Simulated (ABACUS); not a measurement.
# Ta2O5 (P1) in ABACUS: band structure with r2SCAN

Aim: the band structure of Ta2O5 with r2SCAN.

All numbers are computed with ABACUS 3.10.1; they aren't measurements. Logs are shortened: lines on timing, memory, paths and dates and some standing lists are left out, and cuts for length are marked.

### Step 1. Starting point

The typed cell holds 7 atoms: a = 3.401 Å, b = 3.860 Å, c = 8.212 Å, α = 90.75°, β = 94.89°, γ = 90.12°.

The cell comes from a database or a generator and needn't be the stable form of this composition.

### Step 2. Band structure, r2SCAN

INPUT

```
INPUT_PARAMETERS
suffix              Ta2O5
calculation         nscf
basis_type          pw
pseudo_dir          ./
symmetry            -1
dft_functional      MGGA_X_R2SCAN+MGGA_C_R2SCAN
ecutwfc             97.0
pseudo_rcut         7
nspin               1
nbands              57
ks_solver           dav
smearing_method     fd
smearing_sigma      0.00367493
scf_thr             1e-08
scf_nmax            100
mixing_type         broyden
mixing_beta         0.7
mixing_tau          1
init_chg            file
pw_diag_thr         1e-07
out_band            1
kpar                4
```

STRU

```
ATOMIC_SPECIES
Ta 180.9479 Ta_ONCV_PBE-1.2.upf
O 15.9990 O_ONCV_PBE-1.2.upf

LATTICE_CONSTANT
1.8897261246

LATTICE_VECTORS
3.4007806779 0.0000000000 0.0000000000
-0.0080609508 3.8602487442 0.0000000000
-0.6998625593 -0.1082902230 8.1817118196

ATOMIC_POSITIONS
Cartesian

Ta
0.0
2
1.3540356604 3.7874110630 4.4038963857 1 1 1
2.3993590742 -0.0730893206 8.0193130217 1 1 1

O
0.0
5
1.4317434241 -0.0824880573 6.3325958581 1 1 1
3.0336147310 3.7603492293 3.5191260696 1 1 1
1.5357235278 0.0221369486 0.8298792116 1 1 1
1.2914475737 1.8456299747 4.4828417231 1 1 1
2.6993448235 1.8518997294 7.8391599091 1 1 1
```

KPT

```
K_POINTS
11
Line
0.50000000 0.00000000 0.00000000 6 // X
0.00000000 0.00000000 0.00000000 6 // G
0.00000000 -0.50000000 0.00000000 1 // Y
0.50000000 -0.50000000 0.00000000 6 // L
0.00000000 0.00000000 0.00000000 6 // G
0.00000000 0.50000000 -0.50000000 1 // Z
0.50000000 0.50000000 -0.50000000 6 // N
0.00000000 0.00000000 0.00000000 6 // G
0.00000000 0.00000000 -0.50000000 1 // M
0.50000000 0.00000000 -0.50000000 6 // R
0.00000000 0.00000000 0.00000000 1 // G
```

Potentials or basis: SG15 ONCV 1.2 PBE, plane waves.

Run with:

```sh
$ OMP_NUM_THREADS=1 mpirun -np 4 abacus > log
```

running log:

```text
ABACUS v3.10.1

               Atomic-orbital Based Ab-initio Computation at UStc

 ------------------------------------------------------------------------------------

 READING GENERAL INFORMATION
                           global_out_dir = OUT.Ta2O5/
                           global_in_card = INPUT
                               pseudo_dir = ./
                              orbital_dir =
                                    DSIZE = 4
                                    GSIZE = 1

 READING UNITCELL INFORMATION
                                    ntype = 2
                  lattice constant (Bohr) = 1.88973
              lattice constant (Angstrom) = 1

 READING ATOM TYPE 1
                               atom label = Ta
                      L=0, number of zeta = 1
                      L=1, number of zeta = 1
                      L=2, number of zeta = 1
             number of atom for this type = 2

 READING ATOM TYPE 2
                               atom label = O
                      L=0, number of zeta = 1
                      L=1, number of zeta = 1
                      L=2, number of zeta = 1
             number of atom for this type = 5

                        TOTAL ATOM NUMBER = 7
CARTESIAN COORDINATES ( UNIT =       1.889726124600 Bohr ).
    atom                   x                   y                   z     mag                  vx                  vy                  vz
tauc_Ta1            1.3540356604        3.7874110630        4.4038963857  0.0000        0.0000000000        0.0000000000        0.0000000000
tauc_Ta2            2.3993590742       -0.0730893206        8.0193130217  0.0000        0.0000000000        0.0000000000        0.0000000000
tauc_O1            1.4317434241       -0.0824880573        6.3325958581  0.0000        0.0000000000        0.0000000000        0.0000000000
tauc_O2            3.0336147310        3.7603492293        3.5191260696  0.0000        0.0000000000        0.0000000000        0.0000000000
tauc_O3            1.5357235278        0.0221369486        0.8298792116  0.0000        0.0000000000        0.0000000000        0.0000000000
tauc_O4            1.2914475737        1.8456299747        4.4828417231  0.0000        0.0000000000        0.0000000000        0.0000000000
tauc_O5            2.6993448235        1.8518997294        7.8391599091  0.0000        0.0000000000        0.0000000000        0.0000000000

                          Volume (Bohr^3) = 724.828
                             Volume (A^3) = 107.408

 Lattice vectors: (Cartesian coordinate: in unit of a_0)
             +3.40078                  +0                  +0
          -0.00806095            +3.86025                  +0
            -0.699863            -0.10829            +8.18171
 Reciprocal vectors: (Cartesian coordinate: in unit of 2 pi/a_0)
             +0.29405        +0.000614034          +0.0251611
                   -0           +0.259051          +0.0034287
                   +0                  -0           +0.122224
 The esolver type has been set to : ksdft_pw

                PAO radial cut off (Bohr) = 7

 Read in pseudopotential file is Ta_ONCV_PBE-1.2.upf
                     pseudopotential type = NC
          exchange-correlation functional = PBE
                 nonlocal core correction = 0
                        valence electrons = 27
                                     lmax = 3
                           number of zeta = 0
                     number of projectors = 8
                           L of projector = 0
                           L of projector = 0
                           L of projector = 1
                           L of projector = 1
                           L of projector = 2
                           L of projector = 2
                           L of projector = 3
                           L of projector = 3
 XC functional updated to : MGGA_X_R2SCAN+MGGA_C_R2SCAN
          exchange-correlation functional = MGGA_X_R2SCAN+MGGA_C_R2SCAN
                PAO radial cut off (Bohr) = 7

 Read in pseudopotential file is O_ONCV_PBE-1.2.upf
                     pseudopotential type = NC
          exchange-correlation functional = PBE
                 nonlocal core correction = 0
                        valence electrons = 6
                                     lmax = 1
                           number of zeta = 0
                     number of projectors = 4
                           L of projector = 0
                           L of projector = 0
                           L of projector = 1
                           L of projector = 1
 XC functional updated to : MGGA_X_R2SCAN+MGGA_C_R2SCAN
          exchange-correlation functional = MGGA_X_R2SCAN+MGGA_C_R2SCAN
     initial pseudo atomic orbital number = 0

 SETUP THE ELECTRONS NUMBER
            electron number of element Ta = 27
      total electron number of element Ta = 54
             electron number of element O = 6
       total electron number of element O = 30
            AUTOSET number of electrons:  = 84
                           occupied bands = 42
                                   NBANDS = 57
                                   NLOCAL = 63

%%%%%%%%%%%%%%%%%%%%%%%%%%%%%%%%%%%%%%%%%%%%%%%%%%%%%%%%%%%%%%%%%%%%%%%%%%%%%%%%%%%%%%%%%%%%%%%%%%%%%%%%%%
 Warning: the number of valence electrons in pseudopotential > 5 for Ta: [Xe] 4f14 5d3 6s2
 Pseudopotentials with additional electrons can yield (more) accurate outcomes, but may be less efficient.
 If you're confident that your chosen pseudopotential is appropriate, you can safely ignore this warning.
%%%%%%%%%%%%%%%%%%%%%%%%%%%%%%%%%%%%%%%%%%%%%%%%%%%%%%%%%%%%%%%%%%%%%%%%%%%%%%%%%%%%%%%%%%%%%%%%%%%%%%%%%%

 SETUP THE PLANE WAVE BASIS
 energy cutoff for charge/potential (unit:Ry) = 388
            fft grid for charge/potential = [ 45, 45, 100 ]
                        fft grid division = [ 1, 1, 1 ]
        big fft grid for charge/potential = [ 45, 45, 100 ]
                                     nbxx = 202500
                                     nrxx = 202500

 SETUP PLANE WAVES FOR CHARGE/POTENTIAL
                    number of plane waves = 93537
                         number of sticks = 1447

 PARALLEL PW FOR CHARGE/POTENTIAL
     PROC   COLUMNS(POT)             PW
        1           1447          93537
 --------------- sum -------------------
        1           1447          93537
                            number of |g| = 46768
                                  max |g| = 35.0968
                                  min |g| = 0

----------- Double Check Mixing Parameters Begin ------------
mixing_type: broyden
mixing_beta: 0.7
mixing_gg0: 1
mixing_gg0_min: 0.1
mixing_ndim: 8
----------- Double Check Mixing Parameters End ------------

 SETUP K-POINTS
                                    nspin = 1
                                   nkstot = 46
K-POINTS DIRECT COORDINATES
 KPOINTS    DIRECT_X    DIRECT_Y    DIRECT_Z  WEIGHT
       1  0.50000000  0.00000000  0.00000000  1.0000
       2  0.41666667  0.00000000  0.00000000  1.0000
       3  0.33333333  0.00000000  0.00000000  1.0000
       4  0.25000000  0.00000000  0.00000000  1.0000
       5  0.16666667  0.00000000  0.00000000  1.0000
       6  0.08333333  0.00000000  0.00000000  1.0000
[... 22 lines left out ...]
      29  0.33333333  0.33333333 -0.33333333  1.0000
      30  0.25000000  0.25000000 -0.25000000  1.0000
[... 16 further k points ...]

           k-point number in this process = 12
       minimum distributed K point number = 11

[... K-POINTS CARTESIAN COORDINATES: 12 rows ...]

[... K-POINTS DIRECT COORDINATES: 12 rows ...]

 SETUP PLANE WAVES FOR WAVE FUNCTIONS
     energy cutoff for wavefunc (unit:Ry) = 97
              fft grid for wave functions = [ 45, 45, 100 ]
                    number of plane waves = 13503
                         number of sticks = 395

 PARALLEL PW FOR WAVE FUNCTIONS
     PROC   COLUMNS(POT)             PW
        1            395          13503
 --------------- sum -------------------
        1            395          13503

 SETUP NONLOCAL PSEUDOPOTENTIALS IN PLANE WAVE BASIS
 Ta non-local projectors:
 projector 1 L=0
 projector 2 L=0
 projector 3 L=1
 projector 4 L=1
 projector 5 L=2
 projector 6 L=2
 projector 7 L=3
 projector 8 L=3
 O non-local projectors:
 projector 1 L=0
 projector 2 L=0
 projector 3 L=1
 projector 4 L=1
      TOTAL NUMBER OF NONLOCAL PROJECTORS = 104

 Init Non-Local PseudoPotential table :
 Init Non-Local-Pseudopotential done.

                                     npwx = 11721

 -------------------------------------------
 NONSELF-CONSISTENT
 -------------------------------------------
                                 init_chg = file
 try to read charge from file
 Read in the charge density: OUT.Ta2O5//Ta2O5-CHARGE-DENSITY.restart
 try to read kinetic energy density from file
 Read in the kinetic energy density: OUT.Ta2O5//Ta2O5-TAU-DENSITY.restart

 PW ALGORITHM --------------- ION=   1  ELEC=   1--------------------------------

 k(1/46) Iter steps (avg)=15 threshold=1e-07

 k(2/46) Iter steps (avg)=14 threshold=1e-07
 k(3/46) Iter steps (avg)=14 threshold=1e-07
 k(4/46) Iter steps (avg)=14 threshold=1e-07
 k(5/46) Iter steps (avg)=15 threshold=1e-07
 k(6/46) Iter steps (avg)=18 threshold=1e-07
 k(7/46) Iter steps (avg)=19 threshold=1e-07
 k(8/46) Iter steps (avg)=17 threshold=1e-07
 k(9/46) Iter steps (avg)=15 threshold=1e-07
 k(10/46) Iter steps (avg)=15 threshold=1e-07
 k(11/46) Iter steps (avg)=16 threshold=1e-07
 k(12/46) Iter steps (avg)=17 threshold=1e-07
[... levels at 12 k points of this process ...]

 Density error is 0.00000000000
                          Error Threshold = 1.00000000000e-07
----------------------------------------------------------
     Energy           Rydberg                 eV
----------------------------------------------------------
 E_KohnSham     -1151.0460327090     -15660.7847051361
 E_KS(sigma->0) -1151.0460327090     -15660.7847051361
 E_Harris       -1151.0460327090     -15660.7847051361
 E_band         -54.7705091233       -745.1910064385
 E_one_elec     -799.0042989098      -10871.0111916681
 E_Hartree      450.4557201774       6128.7644911062
 E_xc           -113.7533925896      -1547.6943060493
 E_Ewald        -688.7440613870      -9370.8436985249
 E_entropy(-TS) -0.0000000000        -0.0000000000
 E_descf        0.0000000000         0.0000000000
 E_exx          0.0000000000         0.0000000000
 E_Fermi        0.7437776085         10.1196135206
----------------------------------------------------------

 charge density convergence is achieved
 final etot is -15660.784705 eV
 EFERMI = 10.119613521 eV

 STATE ENERGY(eV) AND OCCUPATIONS    NSPIN == 1
 1/12 kpoint (Cartesian) = 0.14703 0.00030702 0.012581 (11716 pws)
       1       -60.6084      0.0434783
       2       -60.5058      0.0434783
       3       -27.1366      0.0434783
       4       -27.1272      0.0434783
       5       -27.0375      0.0434783
       6       -26.9366      0.0434783
[... 49 lines left out ...]
      56        21.6821        0.00000
      57        21.9669        0.00000

 2/12 kpoint (Cartesian) = 0.12252 0.00025585 0.010484 (11721 pws)
       1       -60.6089      0.0434783
       2       -60.5063      0.0434783
       3       -27.1257      0.0434783
       4       -27.1098      0.0434783
       5       -27.0349      0.0434783
       6       -26.9364      0.0434783
[... 49 lines left out ...]
      56        21.3030        0.00000
      57        22.1251        0.00000

 3/12 kpoint (Cartesian) = 0.098017 0.00020468 0.0083870 (11719 pws)
       1       -60.6100      0.0434783
       2       -60.5076      0.0434783
       3       -27.1038      0.0434783
       4       -27.0649      0.0434783
       5       -27.0183      0.0434783
       6       -26.9336      0.0434783
[... 49 lines left out ...]
      56        21.7348        0.00000
      57        22.8130        0.00000

 4/12 kpoint (Cartesian) = 0.073513 0.00015351 0.0062903 (11707 pws)
       1       -60.6116      0.0434783
       2       -60.5093      0.0434783
       3       -27.0938      0.0434783
       4       -27.0185      0.0434783
       5       -26.9692      0.0434783
       6       -26.9199      0.0434783
[... 49 lines left out ...]
      56        22.6215        0.00000
      57        23.0734        0.00000

 5/12 kpoint (Cartesian) = 0.049008 0.00010234 0.0041935 (11703 pws)
       1       -60.6132      0.0434783
       2       -60.5111      0.0434783
       3       -27.0950      0.0434783
       4       -26.9948      0.0434783
       5       -26.9079      0.0434783
       6       -26.8825      0.0434783
[... 49 lines left out ...]
      56        22.7086        0.00000
      57        23.3974        0.00000

 6/12 kpoint (Cartesian) = 0.024504 5.1169e-05 0.0020968 (11675 pws)
       1       -60.6143      0.0434783
       2       -60.5124      0.0434783
       3       -27.0984      0.0434783
       4       -26.9884      0.0434783
       5       -26.8653      0.0434783
       6       -26.8381      0.0434783
[... 49 lines left out ...]
      56        22.4717        0.00000
      57        23.7896        0.00000

[... levels at 6 further k points ...]

 --------------------------------------------
 !FINAL_ETOT_IS -15660.78470513615 eV
 --------------------------------------------

 Output bands in file: OUT.Ta2O5/BANDS_1.dat
```

Run time: 3 min. Hardware: 4 MPI ranks of AMD EPYC 7R43 (Zen 3), shared host; peak memory 1.5 GiB.

What came out:

```
Band gap along the path : 2.65 eV, indirect (least direct gap 2.99 eV)
```

Levels at the corners of the path, in eV from the Fermi level:
```tsv
point	band 38	band 39	band 40	band 41	band 42	band 43	band 44	band 45	band 46	band 47
X	-2.53	-2.39	-2.34	-2.10	-2.06	1.44	1.90	2.66	2.92	3.30
Γ	-2.67	-2.33	-2.05	-1.95	-1.92	1.79	2.05	3.31	3.38	3.73
Y	-3.47	-2.90	-2.81	-2.13	-1.25	3.52	4.07	4.44	4.64	5.15
L	-3.21	-2.76	-2.05	-1.54	-1.30	1.85	2.99	3.21	4.11	4.58
Γ	-2.67	-2.33	-2.05	-1.95	-1.92	1.79	2.05	3.31	3.38	3.73
Z	-3.40	-2.93	-2.79	-2.17	-1.25	3.58	4.06	4.45	4.64	5.04
N	-3.12	-2.88	-2.13	-1.56	-1.25	1.74	2.99	3.32	4.11	4.53
Γ	-2.67	-2.33	-2.05	-1.95	-1.92	1.79	2.05	3.31	3.38	3.73
M	-2.65	-2.33	-2.04	-1.96	-1.93	1.79	2.06	3.39	3.48	3.71
R	-2.50	-2.40	-2.38	-2.08	-2.01	1.42	1.78	2.64	2.99	3.31
Γ	-2.67	-2.33	-2.05	-1.95	-1.92	1.79	2.05	3.31	3.38	3.73
```

Caveat: the density is read from an earlier self-consistent run, whose mesh may be coarse; spin-orbit coupling is left out, which moves the levels of the heavy elements.
